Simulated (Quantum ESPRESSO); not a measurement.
Wanted: the native input for a Quantum ESPRESSO 7.5 run.

| Quantity | Value |
| --- | --- |
| Task | single point |
| Functional | PBE |
| Potentials or basis | SSSP 1.3 efficiency PBE |
| Cutoff | 748 eV |
| Density cutoff | 5987 eV |
| k mesh | 5 × 5 × 5 |
| Occupations | fermi-dirac, width 0.05 eV |
| Spin | no spin polarisation |
| Mixing beta | 0.5 |
| Most SCF iterations | 120 |
| SCF threshold | 1.4e-09 Ry |

The system is Cu2WS4.

```
CELL_PARAMETERS angstrom
5.41401 0.00000 0.00000
0.00000 5.41401 0.00000
0.00000 0.00000 5.48393
ATOMIC_POSITIONS crystal
W 0.00000 0.00000 0.00000
Cu 0.50000 0.00000 0.00000
Cu 0.00000 0.50000 0.00000
S 0.76185 0.23815 0.23519
S 0.23815 0.23815 0.76481
S 0.76185 0.76185 0.76481
S 0.23815 0.76185 0.23519
```

The cell comes from a database or a generator and needn't be the stable form of this composition.

One way to write it, as run:

pw.in

```
&CONTROL
  calculation = 'scf'
  prefix = 'pwscf'
  outdir = './tmp'
  pseudo_dir = './pseudo'
  tprnfor = .true.
  tstress = .true.
  disk_io = 'low'
/
&SYSTEM
  ibrav = 0
  nat = 7
  ntyp = 3
  ecutwfc = 55
  ecutrho = 440
  nbnd = 40
  occupations = 'smearing'
  smearing = 'fd'
  degauss = 0.00367493
/
&ELECTRONS
  conv_thr = 1.4d-09
  electron_maxstep = 120
  mixing_beta = 0.5
/
ATOMIC_SPECIES
W    183.8400 W_pbe_v1.2.uspp.F.UPF
Cu    63.5460 Cu.paw.z_11.ld1.psl.v1.0.0-low.upf
S     32.0600 s_pbe_v1.4.uspp.F.UPF
CELL_PARAMETERS angstrom
   5.4140086600    0.0000000000    0.0000000000
   0.0000000000    5.4140086600    0.0000000000
   0.0000000000    0.0000000000    5.4839285900
ATOMIC_POSITIONS crystal
W      0.0000000000    0.0000000000    0.0000000000
Cu     0.5000000000    0.0000000000    0.0000000000
Cu     0.0000000000    0.5000000000    0.0000000000
S      0.7618470600    0.2381529400    0.2351903800
S      0.2381529400    0.2381529400    0.7648096200
S      0.7618470600    0.7618470600    0.7648096200
S      0.2381529400    0.7618470600    0.2351903800
K_POINTS automatic
5 5 5 0 0 0
```

pp_density.in

```
&INPUTPP
  prefix = 'pwscf'
  outdir = './tmp'
  filplot = 'density.dat'
  plot_num = 0
/
&PLOT
  nfile = 1
  filepp(1) = 'density.dat'
  iflag = 3
  output_format = 6
  fileout = 'density.cube'
/
```

pp_potential.in

```
&INPUTPP
  prefix = 'pwscf'
  outdir = './tmp'
  filplot = 'potential.dat'
  plot_num = 11
/
&PLOT
  nfile = 1
  filepp(1) = 'potential.dat'
  iflag = 3
  output_format = 6
  fileout = 'potential.cube'
/
```

Potentials or basis: SSSP 1.3 efficiency PBE.

Launch:

```console
$ OMP_NUM_THREADS=2 pw.x -in pw.in > pw.out
$ OMP_NUM_THREADS=2 pp.x -in pp_density.in > pp_density.out
$ OMP_NUM_THREADS=2 pp.x -in pp_potential.in > pp_potential.out
```

It gave:

```yaml
Pressure: 2.1 GPa
Largest_force: 0.328 eV/Å
Band_gap_on_the_k_mesh: 1.60 eV, indirect (least direct gap 1.80 eV)
```

Caveat: spin-orbit coupling is left out, which moves the levels of the heavy elements; an odd mesh through Γ misses points on the zone boundary, where band edges often lie; this functional lacks dispersion, which binds the layers, so the pressure and a relaxed spacing across them are unreliable.

Wall time 5.2 min on 2 threads of Arm Neoverse V1, on a shared host, peak memory 1.2 GiB.
